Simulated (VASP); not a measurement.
Runs of VASP 6.6.1 on NaTiO2. The structure is trigonal, space group R-3m (No. 166). Conventional cell: a = 3.013 Å, b = 3.013 Å, c = 16.197 Å, α = 90.00°, β = 90.00°, γ = 120.00°. Ti (site symmetry -3m) is surrounded by 6 O at 2.07 Å. Na (site symmetry -3m) has 6 O at 2.35 Å as nearest neighbours. Around O (site symmetry 3m) lie 3 Ti at 2.07 Å and 3 Na at 2.35 Å. The cell comes from a database or a generator and needn't be the stable form of this composition.

| potentials or basis | pressure (GPa) | largest force (eV/Å) |
| --- | --- | --- |
| VASP PAW PBE potentials, release 64 (Ti, Na, O) | 1.6 | 0.45 |
| VASP PAW PBE potentials, release 64 (Ti_sv, Na_pv, O_s) | 2.6 | 0.22 |
| VASP PAW PBE potentials, release 54 (Ti, Na, O) | 1.6 | 0.45 |
| VASP PAW PBE potentials, release 64 (Ti_pv, Na_pv, O) | (a) | (b) |
| VASP PAW PBE potentials, release 64 (Ti_sv, Na_pv, O) | 2.5 | 0.22 |
| VASP PAW PBE potentials, release 64 (Ti_sv_GW, Na_sv_GW, O_GW) | 2.0 | 0.16 |
| VASP PAW PBE potentials, release 64 (Ti_sv, Na_pv, O_h) | 1.9 | 0.22 |
| VASP PAW PBE potentials, release 54 (Ti_sv, Na_pv, O) | 2.5 | 0.22 |

Alike in all rows: task band structure; level PBE; no spin polarisation; cell as given; k mesh 7 × 7 × 7; cutoff (eV) 900; smearing fermi-dirac 0.05 eV.

Problem. Fill in the values left out.

Solution. (a) 2.8; (b) 0.25.

Caveats: an odd number of electrons without spin polarisation forces a metal; a magnetic or distorted state may lie lower; the cutoff is under 1.25 times the usual one of these potentials, so pressure, stress and relaxed cells hold a basis-set (Pulay) error (some runs).

The runs don't all hold the same shells in valence.

Time and hardware: 8 timed runs behind this (PBE band structure; inputs of 4 atoms) took 5.9 to 21 min of wall time each (median 9.9 min), on one MPI rank of Intel Xeon Platinum 8375C (Ice Lake). Launch command: `mpirun -np 1 vasp_std > vasp.out`. The hosts were shared, so the times are rough.
